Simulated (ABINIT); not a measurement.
# Ti (Im-3m) in ABINIT: a series of runs, part 2 of 2

ABINIT 10.8.3 (patched build).

### 3 Positron lifetime, LDA (cell relaxed at zero pressure by an earlier run)

The input, run.abi:

```
# Datasets
ndtset 2

# Pseudopotentials
pp_dirpath "./"
pseudos "Ti.LDA_PW-JTH.xml"

# Structure
acell 2.7460467841 2.7460467841 2.7460467841 Angstrom
rprim
    -0.5773502692     0.5773502692     0.5773502692
     0.5773502692    -0.5773502692     0.5773502692
     0.5773502692     0.5773502692    -0.5773502692
ntypat 1
znucl 22
natom 1
typat 1
chkprim 0
chksymtnons 0
tolsym 1.0e-6
xred
            0.0            0.0            0.0

# Plane-wave basis
ecut 15.0
pawecutdg 30.0
ecutsm 0.5

# Exchange and correlation
ixc 7

# SCF cycle
nstep 80

# Output
iomode 3
prteig 0
prtebands 0
prtwf 0

# Dataset 1: electrons
kptopt1 1
ngkpt1 8 8 8
nshiftk1 1
shiftk1 0.0 0.0 0.0
nband1 10
occopt1 7
tsmear1 0.136 eV
tolvrs1 1.0e-10
prtden1 1

# Dataset 2: positron in the electrons' density
positron2 1
ixcpositron2 11
getden2 1
kptopt2 0
nkpt2 1
kpt2 0.0 0.0 0.0
nband2 1
occopt2 2
occ2 1.0
posocc2 1.0
toldfe2 1.0e-7
nline2 10
nnsclo2 2
optforces2 0
optstress2 0
prtden2 0
```

Potentials or basis: JTH PAW LDA v2.0.

The run is started by

```console
abinit run.abi > log 2>&1
```

run.abo:

```text
.Version 10.8.3 of ABINIT
 DATASET    1 : space group Im -3 m (#229); Bravais cI (body-center cubic)
================================================================================
 Values of the parameters that define the memory need for DATASET  1.
     intxc =       0    ionmov =       0      iscf =      17    lmnmax =      18
     lnmax =       6     mgfft =      20  mpssoang =       3    mqgrid =    3001
     natom =       1  nloc_mem =       2    nspden =       1   nspinor =       1
    nsppol =       1      nsym =      48    n1xccc =       1    ntypat =       1
    occopt =       7   xclevel =       1
       mpw =         315          nfft =        8000          nkpt =          29
 PAW method is used; the additional fine FFT grid is defined by:
   mgfftf=        27    nfftf =     19683
================================================================================
================================================================================

 DATASET    2 : space group Im -3 m (#229); Bravais cI (body-center cubic)
================================================================================
 Values of the parameters that define the memory need for DATASET  2.
     intxc =       0    ionmov =       0      iscf =      17    lmnmax =      18
     lnmax =       6     mgfft =      20  mpssoang =       3    mqgrid =    3001
     natom =       1  nloc_mem =       2    nspden =       1   nspinor =       1
    nsppol =       1      nsym =      48    n1xccc =       1    ntypat =       1
    occopt =       2   xclevel =       1
       mpw =         161          nfft =        8000          nkpt =           1
 PAW method is used; the additional fine FFT grid is defined by:
   mgfftf=        27    nfftf =     19683
================================================================================
================================================================================

--------------------------------------------------------------------------------
------------- Echo of variables that govern the present computation ------------
--------------------------------------------------------------------------------
 -outvars: echo values of preprocessed input variables --------
            acell      5.1892763509E+00  5.1892763509E+00  5.1892763509E+00 Bohr
              amu      4.78800000E+01
          chkprim           0
      chksymtnons           0
             ecut      1.50000000E+01 Hartree
           ecutsm      5.00000000E-01 Hartree
           getden1          0
           getden2          1
              ixc           7
      ixcpositron1          1
      ixcpositron2         11
           jdtset        1    2
           kptopt1          1
           kptopt2          0
         kptrlatt        8    0    0      0    8    0      0    0    8
          kptrlen1     4.15142108E+01
          kptrlen2     3.00000000E+01
            natom           1
            nband1         10
            nband2          1
           ndtset           2
            ngfft          20      20      20
          ngfftdg          27      27      27
             nkpt1         29
             nkpt2          1
            nline1          4
            nline2         10
           nnsclo1          0
           nnsclo2          2
            nstep          80
             nsym          48
           ntypat           1
           occopt1          7
           occopt2          2
        optforces1          2
        optforces2          0
        optstress1          1
        optstress2          0
        pawecutdg      3.00000000E+01 Hartree
         positron1          0
         positron2          1
           prtden1          1
           prtden2          0
        prtebands           0
           prteig           0
            prtwf           0
            rprim     -5.7735026920E-01  5.7735026920E-01  5.7735026920E-01
                       5.7735026920E-01 -5.7735026920E-01  5.7735026920E-01
                       5.7735026920E-01  5.7735026920E-01 -5.7735026920E-01
           shiftk1     0.00000000E+00  0.00000000E+00  0.00000000E+00
[... 271 lines left out ...]

 At SCF step    4, etot is converged :
  for the second time, diff in etot=  8.029E-13 < toldfe=  1.000E-07

--- !ResultsGS
iteration_state: {dtset: 2, }
comment   : Summary of ground state results
lattice_vectors:
- [ -2.9960301,   2.9960301,   2.9960301, ]
- [  2.9960301,  -2.9960301,   2.9960301, ]
- [  2.9960301,   2.9960301,  -2.9960301, ]
lattice_lengths: [   5.18928,    5.18928,    5.18928, ]
lattice_angles: [109.471, 109.471, 109.471, ] # degrees, (23, 13, 12)
lattice_volume:   1.0757182E+02
convergence: {deltae:  8.029E-13, res2:  9.125E-06, residm:  3.432E-26, diffor:  0.000E+00, }
etotal    :  -5.91739560E+01
entropy   :   0.00000000E+00
fermie    :  -4.49515594E-01
cartesian_stress_tensor: null
pressure_GPa: null
xred      :
- [  0.0000E+00,   0.0000E+00,   0.0000E+00, Ti]
cartesian_forces: null
force_length_stats: {min: null, max: null, mean: null, }
...

 Integrated electronic density in atomic spheres:
 ------------------------------------------------
 Atom  Sphere_radius  Integrated_density
    1        2.30803          0.30768655

--------------------------------------------------------------------------------
 Results for electron-positron annihilation:

 # Zero-positron density limit of Arponen and Pajanne fitted by Sterne & Kaiser
   Ref.: P.A. Sterne and J.H. Kaiser, Phys. Rev. B 43, 13892 (1991)
 # Enhancement factor of Sterne & Kaiser
   Ref.: P.A. Sterne and J.H. Kaiser, Phys. Rev. B 43, 13892 (1991)

 Positron lifetime                         (ps)   =  1.30589372E+02
 Positron lifetime with IPM for core elec. (ps)   =  1.31082255E+02
 Annihilation rate                         (ns-1) =  7.65759098E+00
 Annihilation rate with IPM for core elec. (ns-1) =  7.62879765E+00

 Annihilation rate core/valence decomposition:
   Core    contribution to ann.rate          (ns-1) =  1.07392226E-01
   Valence contribution to ann.rate          (ns-1) =  7.55019875E+00
   Core    contribution to ann.rate with IPM (ns-1) =  6.96246733E-02
   Valence contribution to ann.rate with IPM (ns-1) =  7.55917298E+00

 Annihilation rate PAW decomposition:
   Plane-wave contribution to ann.rate          (ns-1) =  7.94868834E+00
   Plane-wave valence contribution to ann.rate  (ns-1) =  7.72972931E+00
   On-site core contribution to ann.rate        (ns-1) = -1.11566802E-01
   On-site valence contribution to ann.rate     (ns-1) = -1.79530561E-01
   Plane-wave contribution to ann.rate with IPM (ns-1) =  7.87750201E+00
   Plane-wave core contrb. to ann.rate with IPM (ns-1) =  1.20758745E-01

      (*) IPM=Independent particle Model

================================================================================

 ----iterations are completed or convergence reached----

 Mean square residual over all n,k,spin=   34.324E-27; max=  34.324E-27
 reduced coordinates (array xred) for    1 atoms
       0.000000000000      0.000000000000      0.000000000000
 rms dE/dt=  0.0000E+00; max dE/dt=  0.0000E+00; dE/dt below (all hartree)
    1       0.000000000000      0.000000000000      0.000000000000

 cartesian coordinates (angstrom) at end:
    1      0.00000000000000     0.00000000000000     0.00000000000000
 length scales=  5.189276350879  5.189276350879  5.189276350879 bohr
              =  2.746046784100  2.746046784100  2.746046784100 angstroms
 Fermi (or HOMO) energy (hartree) =  -0.44952   Average Vxc (hartree)=  -0.35068
 Eigenvalues (hartree) for nkpt=   1  k points:
 kpt#   1, nband=  1, wtk=  1.00000, kpt=  0.0000  0.0000  0.0000 (reduced coord)
  -0.44952

--- !EnergyTerms
iteration_state     : {dtset: 2, }
comment             : Components of total free energy in Hartree
kinetic             :  4.80567659650791E-02
local_psp           : -6.12640563738073E-01
PAW spherical_terms :  6.37531263557162E-02
positronic          : -5.00830671417273E-01
electronic          : -5.87244404312486E+01
electron_positron_interaction:  5.38176244023813E-02
total_energy        : -5.91714534782634E+01
total_energy_eV     : -1.61013727533312E+03
...

--- !EnergyTermsDC
iteration_state     : {dtset: 2, }
comment             : '"Double-counting" decomposition of free energy'
band_energy         : -4.49515594009041E-01
PAW spherical_terms :  0.00000000000000E+00
electron_positron_dc: -5.38176244024163E-02
positronic          : -5.03333218411452E-01
electronic          : -5.87244404312486E+01
electron_positron_interaction:  5.38176244023813E-02
total_energy_dc     : -5.91739560252576E+01
total_energy_dc_eV  : -1.61020537310598E+03
...

== END DATASET(S) ==============================================================
================================================================================

 -outvars: echo values of variables after computation  --------
            acell      5.1892763509E+00  5.1892763509E+00  5.1892763509E+00 Bohr
           etotal1    -5.8724440431E+01
           etotal2    -5.9173956025E+01
            fcart1    -0.0000000000E+00 -0.0000000000E+00 -0.0000000000E+00
            fcart2     9.9999999999E+99  9.9999999999E+99  9.9999999999E+99
            rprim     -5.7735026920E-01  5.7735026920E-01  5.7735026920E-01
                       5.7735026920E-01 -5.7735026920E-01  5.7735026920E-01
                       5.7735026920E-01  5.7735026920E-01 -5.7735026920E-01
           strten1    -8.8792969133E-07 -8.8792969134E-07 -8.8792969134E-07
                       0.0000000000E+00  0.0000000000E+00  0.0000000000E+00
           strten2     9.9999999999E+99  9.9999999999E+99  9.9999999999E+99
                       9.9999999999E+99  9.9999999999E+99  9.9999999999E+99
 Calculation completed.
```

What came out:

```yaml
Free_energy: -1597.9734 eV
Pressure: 0.0 GPa
Band_gap_on_the_k_mesh: none (metal or under the smearing width)
Positron_lifetime_core_in_the_independent-particle_model: 131 ps
Positron_lifetime: 131 ps
```

Caveat: the PAW basis is incomplete for the positron.

### 4 Positron lifetime, PBEsol

run.abi: that of step 3 with these lines changed.

```diff
@@ -5,6 +5,6 @@
 pp_dirpath "./"
-pseudos "Ti.LDA_PW-JTH.xml"
+pseudos "Ti.GGA_PBE-JTH.xml"
 
 # Structure
-acell 2.7460467841 2.7460467841 2.7460467841 Angstrom
+acell 5.3711598245 5.3711598245 5.3711598245
 rprim
@@ -17,5 +17,2 @@
 typat 1
-chkprim 0
-chksymtnons 0
-tolsym 1.0e-6
 xred
@@ -24,8 +21,7 @@
 # Plane-wave basis
-ecut 15.0
-pawecutdg 30.0
-ecutsm 0.5
+ecut 13.0
+pawecutdg 26.0
 
 # Exchange and correlation
-ixc 7
+ixc -116133
 
@@ -46,4 +42,4 @@
 nband1 10
-occopt1 7
-tsmear1 0.136 eV
+occopt1 4
+tsmear1 0.2 eV
 tolvrs1 1.0e-10
@@ -53,3 +49,3 @@
 positron2 1
-ixcpositron2 11
+ixcpositron2 31
 getden2 1
```

Potentials or basis: JTH PAW PBE v2.0.

The run is started by

```console
abinit run.abi > log 2>&1
```

run.abo:

```text
.Version 10.8.3 of ABINIT
 DATASET    1 : space group Im -3 m (#229); Bravais cI (body-center cubic)
================================================================================
 Values of the parameters that define the memory need for DATASET  1.
     intxc =       0    ionmov =       0      iscf =      17    lmnmax =      18
     lnmax =       6     mgfft =      18  mpssoang =       3    mqgrid =    3001
     natom =       1  nloc_mem =       2    nspden =       1   nspinor =       1
    nsppol =       1      nsym =      48    n1xccc =       1    ntypat =       1
    occopt =       4   xclevel =       2
       mpw =         277          nfft =        5832          nkpt =          29
 PAW method is used; the additional fine FFT grid is defined by:
   mgfftf=        27    nfftf =     19683
================================================================================
================================================================================

 DATASET    2 : space group Im -3 m (#229); Bravais cI (body-center cubic)
================================================================================
 Values of the parameters that define the memory need for DATASET  2.
     intxc =       0    ionmov =       0      iscf =      17    lmnmax =      18
     lnmax =       6     mgfft =      18  mpssoang =       3    mqgrid =    3001
     natom =       1  nloc_mem =       2    nspden =       1   nspinor =       1
    nsppol =       1      nsym =      48    n1xccc =       1    ntypat =       1
    occopt =       2   xclevel =       2
       mpw =         125          nfft =        5832          nkpt =           1
 PAW method is used; the additional fine FFT grid is defined by:
   mgfftf=        27    nfftf =     19683
================================================================================
================================================================================

--------------------------------------------------------------------------------
------------- Echo of variables that govern the present computation ------------
--------------------------------------------------------------------------------
 -outvars: echo values of preprocessed input variables --------
            acell      5.3711598245E+00  5.3711598245E+00  5.3711598245E+00 Bohr
              amu      4.78800000E+01
             ecut      1.30000000E+01 Hartree
           getden1          0
           getden2          1
              ixc     -116133
      ixcpositron1          1
      ixcpositron2         31
           jdtset        1    2
           kptopt1          1
           kptopt2          0
         kptrlatt        8    0    0      0    8    0      0    0    8
[... 347 lines left out ...]
   Plane-wave contribution to ann.rate with IPM (ns-1) =  6.88156611E+00
   Plane-wave core contrb. to ann.rate with IPM (ns-1) =  9.70928239E-02

      (*) IPM=Independent particle Model

================================================================================

 ----iterations are completed or convergence reached----

 Mean square residual over all n,k,spin=   96.665E-27; max=  96.665E-27
 reduced coordinates (array xred) for    1 atoms
       0.000000000000      0.000000000000      0.000000000000
 rms dE/dt=  0.0000E+00; max dE/dt=  0.0000E+00; dE/dt below (all hartree)
    1       0.000000000000      0.000000000000      0.000000000000

 cartesian coordinates (angstrom) at end:
    1      0.00000000000000     0.00000000000000     0.00000000000000
 length scales=  5.371159824500  5.371159824500  5.371159824500 bohr
              =  2.842295373315  2.842295373315  2.842295373315 angstroms
 Fermi (or HOMO) energy (hartree) =  -0.42341   Average Vxc (hartree)=  -0.32444
 Eigenvalues (hartree) for nkpt=   1  k points:
 kpt#   1, nband=  1, wtk=  1.00000, kpt=  0.0000  0.0000  0.0000 (reduced coord)
  -0.42341

--- !EnergyTerms
iteration_state     : {dtset: 2, }
comment             : Components of total free energy in Hartree
kinetic             :  5.46711773670175E-02
local_psp           : -6.17600740708337E-01
PAW spherical_terms :  4.94856651941576E-02
positronic          : -5.13443898147156E-01
electronic          : -5.85881018244146E+01
electron_positron_interaction:  9.00913081459618E-02
total_energy        : -5.90114544144158E+01
total_energy_eV     : -1.60578347900777E+03
...

--- !EnergyTermsDC
iteration_state     : {dtset: 2, }
comment             : '"Double-counting" decomposition of free energy'
band_energy         : -4.23414045523508E-01
PAW spherical_terms :  0.00000000000000E+00
electron_positron_dc: -9.00300104662239E-02
positronic          : -5.13444055989727E-01
electronic          : -5.85881018244146E+01
electron_positron_interaction:  9.00913081459618E-02
total_energy_dc     : -5.90114545722583E+01
total_energy_dc_eV  : -1.60578348330288E+03
...

== END DATASET(S) ==============================================================
================================================================================

 -outvars: echo values of variables after computation  --------
            acell      5.3711598245E+00  5.3711598245E+00  5.3711598245E+00 Bohr
           etotal1    -5.8588101824E+01
           etotal2    -5.9011454572E+01
            fcart1    -0.0000000000E+00 -0.0000000000E+00 -0.0000000000E+00
            fcart2     9.9999999999E+99  9.9999999999E+99  9.9999999999E+99
            rprim     -5.7735026920E-01  5.7735026920E-01  5.7735026920E-01
                       5.7735026920E-01 -5.7735026920E-01  5.7735026920E-01
                       5.7735026920E-01  5.7735026920E-01 -5.7735026920E-01
           strten1     2.2960831848E-04  2.2960831848E-04  2.2960831848E-04
                       0.0000000000E+00  0.0000000000E+00  0.0000000000E+00
           strten2     9.9999999999E+99  9.9999999999E+99  9.9999999999E+99
                       9.9999999999E+99  9.9999999999E+99  9.9999999999E+99
 Calculation completed.
```

What came out:

- Free energy: -1594.2635 eV
- Pressure: -6.8 GPa
- Band gap on the k mesh: none (metal or under the smearing width)
- Positron lifetime, core in the independent-particle model: 152 ps
- Positron lifetime: 151 ps

Caveat: the PAW basis is incomplete for the positron; the PAW data sets were made with another functional, which shifts forces and pressure a little.
